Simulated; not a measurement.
**WP2 (P2W-type): zero-pressure volume and bulk modulus with PBEsol + D3(BJ)**

One table from this session's results is given with a row withheld; the runs are named, their logs left out.

Program: an electronic-structure code. Level of theory: DFT PBEsol + D3(BJ), scalar-relativistic, plane waves, PAW. These are calculated values, not measurements.

1 further run of the same task is left out (it didn't finish). Runs told in other sessions of the task aren't counted.

### The starting structure

The structure is orthorhombic, space group Cmc2_1 (No. 36). The conventional cell has a = 3.168 Å, b = 11.160 Å, c = 4.969 Å, α = 90.00°, β = 90.00°, γ = 90.00°. Around P (site symmetry m) lie 1 P at 2.16 Å and 4 W at 2.48 to 2.49 Å. Around P (site symmetry m) lie 1 P at 2.16 Å and 3 W at 2.49 Å. Around W (site symmetry m) lie 7 P at 2.48 to 2.49 Å.

Coordinates:

```
P W
1.0
     1.58383   -5.57982    0.00000
     1.58383    5.57982    0.00000
     0.00000    0.00000    4.96899
P W
4 2
Direct
  0.57020 0.42980 0.38311
  0.42980 0.57020 0.88311
  0.70258 0.29742 0.70030
  0.29742 0.70258 0.20030
  0.90688 0.09312 0.49959
  0.09312 0.90688 0.99959
```

An earlier run on this cell at PBE gave 3.52 GPa at 14.638 Å³/atom (8×8×6 mesh), no gap. The cell is compressed at this level.

The first run:

Input file input.yaml:

```yaml
crystal:
  lattice:
    - [1.583827705, -5.5798176391, 0.0]
    - [1.583827705, 5.5798176391, 0.0]
    - [0.0, 0.0, 4.9689901256]
  atoms:
    - { symbol: P, position: [0.5701967709, 0.4298032291, 0.3831095883] }
    - { symbol: P, position: [0.4298032291, 0.5701967709, 0.8831095883] }
    - { symbol: P, position: [0.7025802561, 0.2974197439, 0.7002963022] }
    - { symbol: P, position: [0.2974197439, 0.7025802561, 0.2002963022] }
    - { symbol: W, position: [0.9068795447, 0.0931204553, 0.4995941095] }
    - { symbol: W, position: [0.0931204553, 0.9068795447, -0.0004058905] }
basis:
  ecutwfc: 420
  ecutrho_ratio: 4
kpoints:
  mp_grid: { grid: [8, 8, 6] }
hamiltonian:
  xc: pbesol
  dispersion: d3bj
scf:
  occupations: { method: gaussian, width: 0.05 }
output:
  forces: true
  stress: true
  eigenvalues: true
relax:
  f_tol: 0.02
  max_steps: 40
  cell: { stress_tol: 0.2, fix: [volume] }
```

Run with:

```console
dft run input.yaml --threads 4 --pin off --max-ram 8192MiB --backend cpu --events-out ev --progress --plain --runs-dir out
```

Steps of the session up to this table: At the given cell; Stepping to 13.861 Å³/atom; Stepping to 14.060 Å³/atom; Volume × 0.98 of the new zero; Volume × 1.02 of the new zero; Volume × 0.96 of the new zero; Volume × 1.04 of the new zero.

One table of the session follows, with a row left open; its other results are not shown here.

It belongs to the step «Energy and pressure against volume». 

```
volume (Å³/atom)  energy (meV/atom)  pressure (GPa)
          13.497              16.19            9.47
          13.778               3.99            4.54
          14.060               0.00            0.05
          14.341                  ?               ?
          14.622              13.91           -7.75
```

**Question.** Estimate the row for volume (Å³/atom) = 14.341.

Worked estimate for «energy (meV/atom)». A straight line through the neighbours (14.060, 0.00) and (14.622, 13.91) gives 0.00 + (13.91 − 0.00) × (14.341 − 14.060) / (14.622 − 14.060) = 6.95; a parabola fitted to 3 rows on both sides gives 3.32.

As computed: energy (meV/atom): 3.53; pressure (GPa): -4.04. In «energy (meV/atom)» the line misses by +3.42 and the parabola by -0.21.

Run times: 8 of the runs behind this (inputs of 6 atoms) took 21 to 29 s of wall time each (median 22 s), on 4 threads of Arm Neoverse V2. For example: PBE fixed-volume relaxation, 22 s. The hosts were shared, so the times are rough. The program was a development build.
